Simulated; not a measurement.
# LaP (rocksalt structure)

**What was measured.** A cell as deposited of cubic LaP (space group Fm-3m), temperature not stated, from the Crystallography Open Database (1991), has a = 6.025 Å and 27.34 Å³/atom.

Method: PBE, scalar-relativistic; no spin polarisation; PAW, 420 eV, 10×10×10 k-mesh, Gaussian smearing of 0.05 eV. The datasets are the program's generated set soft_2.

```cif
data_structure
_symmetry_space_group_name_H-M 'P 1'
_symmetry_Int_Tables_number 1
_cell_length_a 4.2802
_cell_length_b 4.2802
_cell_length_c 4.2802
_cell_angle_alpha 60.000
_cell_angle_beta 60.000
_cell_angle_gamma 60.000
_cell_volume 55.45
loop_
_atom_site_label
_atom_site_type_symbol
_atom_site_fract_x
_atom_site_fract_y
_atom_site_fract_z
_atom_site_occupancy
La1 La 0.50000 0.50000 0.50000 1
P1 P 0.00000 0.00000 0.00000 1
```

The start was a prototype's sites filled with these elements; the Crystallography Open Database holds the compound in this structure.

The cell above was scaled in volume, its shape and atoms being fixed by the lattice's symmetry. Energies are counted from the cell above.

Cell and atoms are those of this level's equilibrium.

```csv
V (Å³/atom),ΔE (meV/atom),P from the stress (GPa)
26.198,20.86,4.54
26.614,10.82,3.19
27.168,2.65,1.53
27.723,0.00,0.01
28.277,2.39,-1.37
28.832,9.33,-2.61
29.663,27.28,-4.26
30.495,53.14,-5.67
```

Problem. Do the energies and the pressures agree? Compare −ΔE/ΔV between neighbouring points (1 meV/Å³ = 0.1602 GPa) with the mean of their pressures.

Solution. 
```json
{"interval (Å³/atom)": "26.20 to 26.61", "−ΔE/ΔV (GPa)": "3.9", "mean P (GPa)": "3.9"}
{"interval (Å³/atom)": "26.61 to 27.17", "−ΔE/ΔV (GPa)": "2.4", "mean P (GPa)": "2.4"}
{"interval (Å³/atom)": "27.17 to 27.72", "−ΔE/ΔV (GPa)": "0.8", "mean P (GPa)": "0.8"}
{"interval (Å³/atom)": "27.72 to 28.28", "−ΔE/ΔV (GPa)": "-0.7", "mean P (GPa)": "-0.7"}
{"interval (Å³/atom)": "28.28 to 28.83", "−ΔE/ΔV (GPa)": "-2.0", "mean P (GPa)": "-2.0"}
{"interval (Å³/atom)": "28.83 to 29.66", "−ΔE/ΔV (GPa)": "-3.5", "mean P (GPa)": "-3.4"}
{"interval (Å³/atom)": "29.66 to 30.49", "−ΔE/ΔV (GPa)": "-5.0", "mean P (GPa)": "-5.0"}
```
They differ by 0.02 GPa at most.

Problem. What do the two routes give for V0, B0 and B0′?

Solution. A third-order Birch–Murnaghan fit of the energies: V0 = 27.73 Å³/atom, B0 = 72 GPa, B0′ = 4.0. A polynomial of P in ln V, with B = −dP/d ln V at P = 0: V0 = 27.73 Å³/atom, B0 = 72 GPa, B0′ = 3.8.

Gaps on the mesh from the smallest volume to the largest (eV): metal, metal, metal, metal, metal, metal, 0.02, 0.07.

B0·V0 = 72.2 GPa × 27.73 Å³ = 12.49 eV/atom sets the scale: near the minimum ΔE ≈ ½ B0 V0 x², with x = V/V0 − 1, and a pressure of 0.7 GPa squeezes the volume by about 1 %. At the ends of the curve: x = −5.5 % predicts 19.0 meV/atom and the run gives 20.9; x = +10.0 % predicts 62.3 meV/atom and the run gives 53.1. Compression costs more and expansion less than the parabola says, since the crystal stiffens as it shrinks; B0′ measures that.

**Comparison.** The computed cell (6.053 Å, 27.72 Å³/atom) differs from the database's by +1.4 % in volume, about +0.5 % in length. PBE usually overestimates volumes by a few per cent.

For elements this heavy, spin–orbit coupling would shift levels and gaps; it isn't included here.

Run times: 8 of the runs behind this (PBE single point; inputs of 2 atoms) needed 1.9 to 12 s of wall time each (median 2.1 s), on 2 threads of Arm Neoverse N1. Launch command: `dft run input.yaml --threads 2 --pin off --max-ram 3072MiB --backend cpu --events-out ev --progress --plain --runs-dir out`. The hosts were shared, so the times are rough. The program was a development build.
